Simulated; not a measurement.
# AlAs (F-43m): settings compared, part 2 of 2

The steps go on from the part before.

### 6 Relaxation of cell and atoms, PBEsol+D4

input.yaml

```yaml
crystal:
  lattice:
    - [0.0, 2.8304, 2.8304]
    - [2.8304, 0.0, 2.8304]
    - [2.8304, 2.8304, 0.0]
  atoms:
    - { symbol: As, position: [0.75, 0.75, 0.75] }
    - { symbol: Al, position: [0.0, 0.0, 0.0] }
kpoints:
  mp_grid: { grid: [8, 8, 8] }
scf:
  occupations: { method: fermi_dirac, width: 0.05 }
hamiltonian:
  xc: pbesol
  dispersion: d4
  pseudopotentials: { kind: all_electron, lapw: { basis_error: 0.001 } }
output:
  forces: true
  stress: true
relax:
  f_tol: 0.005
  max_steps: 60
  cell: {}
```

Potentials or basis: all-electron LAPW, scalar-relativistic.

Launch:

```sh
$ dft run input.yaml --threads 1 --pin off --max-ram 3072MiB --backend cpu --events-out ev --progress --plain --runs-dir out
```

Output:

```text
Warning: RAYON_NUM_THREADS=1 ignored (pool sized by the plan → 1); use --threads N
The last accepted step is kept in <dir> (removed where the run ends without a failure and the disk answers)
LAPW: plane waves up to 8.567 Å⁻¹, error target 1.0e-3 eV per atom; small_component_spin mean_spin; Al in spheres of 1.106 Å, 11 of its electrons in bands, Dirac shells []; As in spheres of 1.272 Å, 23 of its electrons in bands, Dirac shells [] (how accurate: hamiltonian.pseudopotentials.lapw.basis_error, Limitations)
Engine: dft, x86_64-unknown-linux-gnu
Pseudopotentials: kind: all_electron
Pseudopotential: As, LAPW, valence charge 23, lapw/all_electron/scalar/gaussian/As, Koelling and Harmon's equation, gaussian nucleus
Pseudopotential: Al, LAPW, valence charge 11, lapw/all_electron/scalar/gaussian/Al, Koelling and Harmon's equation, gaussian nucleus
Functional definition: PBEsol
  exchange = pbesol_x
  correlation = pbesol_c
Crystal: 2 atoms, lattice volume = 45.350 Å³
Basis set: ecut = 279.63641857507935 eV, 531 PW (Γ), exchange–correlation at level 2
Bands: 21, of which v1, the nominal top of the filled ones, is band 17 counted from 1 (16 counted from 0)
Symmetry: 24 space group operations
Space group: F-43m (ITA 216), of the structure as read, at distance tolerance 3.6e-5 Å
k-points: 29 of 512 (time reversal used)
Non-local potential: As, projectors of the file, none
Non-local potential: Al, projectors of the file, none
Initial density: superposition of atomic densities (chi_scale 0.1, normalization cell, long waves kept (reshape's long-wave potential 0.00 eV rms))
Initial wavefunctions: plane waves of lowest kinetic energy (no species holds an atomic orbital)
Functional: x = pbesol(κ = 0.804, μ = 0.12345679012345678), c = pbesol(β = 0.046)
iter 1 solved again at ethr=2.49e-3 eV; its pass at ethr=1.00e-1 eV (dr2=8.47e-1 eV) is discarded
SCF iter   1: F=—  HF=-68076.908741 eV  |F-HF|=—  |Δ(HF+E_count)|=         —  Δρ=3.57e-2  dr2=8.48e-1  ethr=2.49e-3  ⟨swp⟩=2.0  Hψ=3966  notcnv=0
preconditioner: auto → none  [insulator: Δε(μ)=1.878 eV  Ē_g=10.143 eV  σ=0.050 eV  W_gap=1.00  n_scr=14 (ndim 8)  ℏωp=15.6 eV  f_vac=0.010  D(μ)=0.00/eV (n_scr^D=0)  ε∞_Penn≈3.4]
iter 2 solved again at ethr=1.95e-4 eV; its pass at ethr=2.49e-3 eV (dr2=6.63e-2 eV) is discarded
SCF iter   2: F=—  HF=-68076.683186 eV  |F-HF|=—  |Δ(HF+E_count)|=   2.26e-1  Δρ=1.29e-2  dr2=6.62e-2  ethr=1.95e-4  ⟨swp⟩=2.0  Hψ=3057  notcnv=0
SCF iter   3: F=—  HF=-68076.669470 eV  |F-HF|=—  |Δ(HF+E_count)|=   1.37e-2  Δρ=4.16e-3  dr2=8.36e-3  ethr=1.95e-4  ⟨swp⟩=2.0  Hψ=1772  notcnv=0
SCF iter   4: F=—  HF=-68076.667660 eV  |F-HF|=—  |Δ(HF+E_count)|=         —  Δρ=6.91e-4  dr2=1.15e-4  ethr=2.46e-5  ⟨swp⟩=2.0  Hψ=1663  notcnv=0
the basis was enlarged: its passes take 151.9 KiB over the memory plan, 1 of 1 planned eigensolver slots
SCF iter   5: F=—  HF=-68076.667505 eV  |F-HF|=—  |Δ(HF+E_count)|=   1.54e-4  Δρ=1.70e-4  dr2=9.91e-6  ethr=3.38e-7  ⟨swp⟩=2.9  Hψ=1695  notcnv=0
SCF iter   6: F=—  HF=-68076.667510 eV  |F-HF|=—  |Δ(HF+E_count)|=   4.23e-6  Δρ=2.28e-5  dr2=1.30e-7  ethr=2.92e-8  ⟨swp⟩=2.9  Hψ=1708  notcnv=0
SCF iter   7: F=-68076.667510 eV  HF=-68076.667510 eV  |F-HF|=6.55e-9  |Δ(HF+E_count)|=   1.70e-7  Δρ=4.06e-6  dr2=5.69e-9  ethr=3.84e-10  ⟨swp⟩=3.0  Hψ=1761  notcnv=0
SCF 1 converged in 7 iterations: F = -68076.667510 eV  dr2 = 5.69e-9
relax step   1: F+E_penalty+E_count = -68076.66750969 eV  Δ(F+E_penalty+E_count) = +0.000e0 eV  max|allowed force component| = 3.123e-17 eV/Å  Δτ_max = 0.0000 Å  P = -0.750 GPa  Ω = 45.350 Å³  (7 SCF iters, accepted)
Crystal: 2 atoms, lattice volume = 44.947 Å³
Basis set: ecut = 281.30465981182095 eV, 531 PW (Γ), exchange–correlation at level 2
Initial density: handed on by an earlier stage of this run
Initial wavefunctions: those handed on with the density
iter 1 solved again at ethr=9.65e-8 eV; its pass at ethr=1.00e-1 eV (dr2=3.28e-5 eV) is discarded
SCF iter   1: F=—  HF=-68076.668587 eV  |F-HF|=—  |Δ(HF+E_count)|=         —  Δρ=1.55e-4  dr2=2.43e-5  ethr=9.65e-8  ⟨swp⟩=4.3  Hψ=3247  notcnv=0
preconditioner: auto → none  [insulator: Δε(μ)=1.315 eV  Ē_g=9.926 eV  σ=0.050 eV  W_gap=1.00  n_scr=14 (ndim 8)  ℏωp=15.7 eV  f_vac=0.107  D(μ)=0.00/eV (n_scr^D=0)  ε∞_Penn≈3.5]
SCF iter   2: F=—  HF=-68076.668580 eV  |F-HF|=—  |Δ(HF+E_count)|=   6.36e-6  Δρ=6.17e-5  dr2=3.50e-6  ethr=7.14e-8  ⟨swp⟩=2.0  Hψ=1656  notcnv=0
iter 3 solved again at ethr=2.87e-10 eV; its pass at ethr=1.03e-8 eV (dr2=9.76e-8 eV) is discarded
SCF iter   3: F=—  HF=-68076.668580 eV  |F-HF|=—  |Δ(HF+E_count)|=   6.58e-9  Δρ=1.44e-5  dr2=9.70e-8  ethr=2.87e-10  ⟨swp⟩=2.0  Hψ=2954  notcnv=0
SCF iter   4: F=-68076.668580 eV  HF=-68076.668580 eV  |F-HF|=3.35e-9  |Δ(HF+E_count)|=   9.92e-9  Δρ=5.51e-6  dr2=1.33e-8  ethr=2.85e-10  ⟨swp⟩=3.0  Hψ=1730  notcnv=0
SCF 2 converged in 4 iterations: F = -68076.668580 eV  dr2 = 1.33e-8
relax step   2: F+E_penalty+E_count = -68076.66858038 eV  Δ(F+E_penalty+E_count) = -1.071e-3 eV  max|allowed force component| = 1.966e-17 eV/Å  Δτ_max = 0.0000 Å  P = -0.097 GPa  Ω = 44.947 Å³  (4 SCF iters, accepted)
Crystal: 2 atoms, lattice volume = 44.888 Å³
Basis set: ecut = 281.55129756824505 eV, 531 PW (Γ), exchange–correlation at level 2
iter 1 solved again at ethr=2.16e-9 eV; its pass at ethr=1.00e-1 eV (dr2=7.35e-7 eV) is discarded
SCF iter   1: F=—  HF=-68076.668598 eV  |F-HF|=—  |Δ(HF+E_count)|=         —  Δρ=2.44e-5  dr2=5.75e-7  ethr=2.16e-9  ⟨swp⟩=4.6  Hψ=3241  notcnv=0
preconditioner: auto → none  [insulator: Δε(μ)=1.312 eV  Ē_g=9.933 eV  σ=0.050 eV  W_gap=1.00  n_scr=14 (ndim 8)  ℏωp=15.7 eV  f_vac=0.109  D(μ)=0.00/eV (n_scr^D=0)  ε∞_Penn≈3.5]
SCF iter   2: F=-68076.668598 eV  HF=-68076.668598 eV  |F-HF|=9.46e-9  |Δ(HF+E_count)|=   1.00e-7  Δρ=1.07e-5  dr2=9.28e-8  ethr=1.69e-9  ⟨swp⟩=2.0  Hψ=1656  notcnv=0
SCF 3 converged in 2 iterations: F = -68076.668598 eV  dr2 = 9.28e-8
relax step   3: F+E_penalty+E_count = -68076.66859791 eV  Δ(F+E_penalty+E_count) = -1.753e-5 eV  max|allowed force component| = 2.139e-17 eV/Å  Δτ_max = 0.0000 Å  P = +0.001 GPa  Ω = 44.888 Å³  (2 SCF iters, accepted)
iter 1 solved again at ethr=2.73e-10 eV; its pass at ethr=1.00e-1 eV (dr2=9.27e-8 eV) is discarded
SCF iter   1: F=—  HF=-68076.668598 eV  |F-HF|=—  |Δ(HF+E_count)|=         —  Δρ=1.07e-5  dr2=9.26e-8  ethr=2.73e-10  ⟨swp⟩=3.0  Hψ=2757  notcnv=0
preconditioner: auto → none  [insulator: Δε(μ)=1.312 eV  Ē_g=9.933 eV  σ=0.050 eV  W_gap=1.00  n_scr=14 (ndim 8)  ℏωp=15.7 eV  f_vac=0.111  D(μ)=0.00/eV (n_scr^D=0)  ε∞_Penn≈3.5]
SCF iter   2: F=-68076.668598 eV  HF=-68076.668598 eV  |F-HF|=6.55e-9  |Δ(HF+E_count)|=   2.37e-9  Δρ=5.30e-6  dr2=1.87e-8  ethr=2.72e-10  ⟨swp⟩=2.0  Hψ=1656  notcnv=0
SCF 4 converged in 2 iterations: F = -68076.668598 eV  dr2 = 1.87e-8
relax step   4: F+E_penalty+E_count = -68076.66859811 eV  Δ(F+E_penalty+E_count) = -2.052e-7 eV  max|allowed force component| = 2.833e-17 eV/Å  Δτ_max = 0.0000 Å  P = +0.001 GPa  Ω = 44.888 Å³  stress off target by 1.42e-3 GPa  SCF on the basis re-selected at this cell (its energy is not comparable with the rows above)  (2 SCF iters)
basis re-selected at this cell: Δ(F+E_penalty+E_count) = -2.052e-7 eV, ΔP = +0.000 GPa vs the last step (what re-selecting the basis moved, after the strain that the cell walked since its last selection, with what the two solves' SCF thresholds leave and, on support functions, any second-order correction that the steps lacked; it is no measure of the basis error at this ecutwfc). This SCF's stress stands 1.42e-3 GPa from its target on what of the cell is left free (relax.cell.stress_tol is 5.00e-2 GPa) and its largest allowed force component is 2.83e-17 eV/Å (relax.f_tol is 5.00e-3 eV/Å): within both
SCF converged after 2 iterations
Free energy (F): -68076.668598 eV
Harris-Foulkes:  -68076.668598 eV  (|F-HF|=6.55e-9)
Internal energy: -68076.668598 eV  (E = F + TS)
E sigma→0 (E₀):  -68076.668598 eV
Entropy (-TS):   -0.000000 eV (-0.000 meV/atom)
Fermi energy:    8.054475 eV
--- Per-component energies (eV) ---
  E_band       = -1850.398205
  E_kinetic    = 69454.850485
  E_xc         = -2732.283281
  E_electrostatic = -134798.845458  (all electrons and nuclei)
  E_disp       = -0.390345  (pairwise vdW)
  E_smearing   = -0.000000  (= −TS)
  E_closure    = 0.000000  (closes the sum)
  E_atoms      = -68066.213488  (free atoms, spherical and without spin; not in F)
  Σ components = -68076.668598   (vs F -68076.668598, Δ=0.00e0)
  Basis errors (estimates in eV, not in F): energy 4.4e-4 per atom: plane waves 4.0e-4 (2.4e-4 summed), levels above the bands 2.3e-34, relativity 5.8e-9, radial functions 3.6e-5, core shells 4.6e-11; eigenvalues (radial functions only) 4.4e-7; not estimated: angular momenta, meshes, grids; target (lapw.basis_error) 1.0e-3; muffin-tin radii Al 1.102 Å, As 1.267 Å
--- Forces (eV/Å), atoms counted from 1 ---
  atom   1  As    -0.00000000    -0.00000000    -0.00000000
  atom   2  Al     0.00000000     0.00000000     0.00000000
  max |Σ_I F_I| component: 2.20e-17 eV/Å
--- Stress (GPa, compression-positive) ---
        0.001421       0.000000       0.000000
        0.000000       0.001421       0.000000
        0.000000       0.000000       0.001421
  P = ⅓ Tr σ = 0.0014 GPa (0.014 kbar)
--- Relaxed structure (3 steps of the walk, 3 accepted, 1 SCFs on fresh bases) ---
  F+E_penalty+E_count = -68076.66859811 eV   max|allowed force component| = 2.833e-17 eV/Å   (the final SCF, on the basis selected at the relaxed cell)
  cell:  # Å, volume = 44.8877 Å³
    - [1.1974124277304636e-33, 2.8207585591780853, 2.8207585591780853]
    - [2.8207585591780853, 2.8788851985860085e-33, 2.8207585591780853]
    - [2.8207585591780853, 2.8207585591780853, 1.681472770855545e-33]
  atoms:
    - { symbol: As, position: [0.7499999999999999, 0.7499999999999999, 0.7499999999999999] }
    - { symbol: Al, position: [3.792060163195319e-34, -3.947995347476248e-34, -2.7430416507599784e-34] }
```

It took 44 s on 1 thread of Intel Xeon at 2.50GHz (Skylake/Cascade Lake), shared host; peak memory 0.31 GiB.

Results:

| Quantity | Value |
| --- | --- |
| Free energy | -68076.6686 eV |
| Relaxed volume | 22.44 Å³/atom |
| Relaxed cell | a = 3.989 Å, b = 3.989 Å, c = 3.989 Å, α = 60.00°, β = 60.00°, γ = 60.00° |
| Space group after relaxing (to 0.05 Å) | F-43m (No. 216) |
| Energy gained by relaxing | 0.5 meV/atom |
| Ionic steps | 4 |
| Pressure after relaxing | 0.0 GPa |
| Band gap on the k mesh | 1.31 eV |

The path:
```csv
step,energy change (eV),largest force (eV/Å),volume (Å³)
1,0.0000,0.0000,45.35
2,-0.0011,0.0000,44.95
3,-0.0011,0.0000,44.89
4,-0.0011,0.0000,44.89
```

Final structure:
```xyz
2
Lattice="0.0000 2.8208 2.8208 2.8208 0.0000 2.8208 2.8208 2.8208 0.0000" Properties=species:S:1:pos:R:3 pbc="T T T"
As    4.2311    4.2311    4.2311
Al    0.0000    0.0000    0.0000
```

### 7 Summary

| task | level | cell | k mesh | cutoff (eV) | smearing | basis error allowed | gap on the mesh (eV) | pressure (GPa) |
| --- | --- | --- | --- | --- | --- | --- | --- | --- |
| single point | PBE | as given | 6 × 6 × 6 | 235 | fermi-dirac 0.03 eV | 0.002 eV/atom | 1.44 | 2.6 |
| single point | PBE | as given | 8 × 8 × 8 | 257 | gaussian 0.021 eV | 0.001 eV/atom | 1.44 | 2.6 |
| single point | PBE | as given | 8 × 8 × 8 | 257 | gaussian 0.018 eV | 0.001 eV/atom | 1.44 | 2.6 |
| single point | RPBE | as given | 8 × 8 × 8 | 257 | gaussian 0.05 eV | 0.001 eV/atom | 1.52 | 4.2 |
| relaxation of cell and atoms | PBEsol+D4 | relaxed | 8 × 8 × 8 | - | fermi-dirac 0.05 eV | 0.001 eV/atom | 1.31 | 0.0 |

Alike in all rows: potentials or basis all-electron LAPW, scalar-relativistic; no spin polarisation.

On the cell as given the gap runs from 1.44 eV (PBE) to 1.52 eV (RPBE); the meshes differ, which moves gaps too. The pressure there spans 2.6 GPa (PBE) to 4.2 GPa (RPBE); a positive pressure means that this level wants a larger cell, a negative one a smaller.

Compare energies only between runs with the same functional and basis.
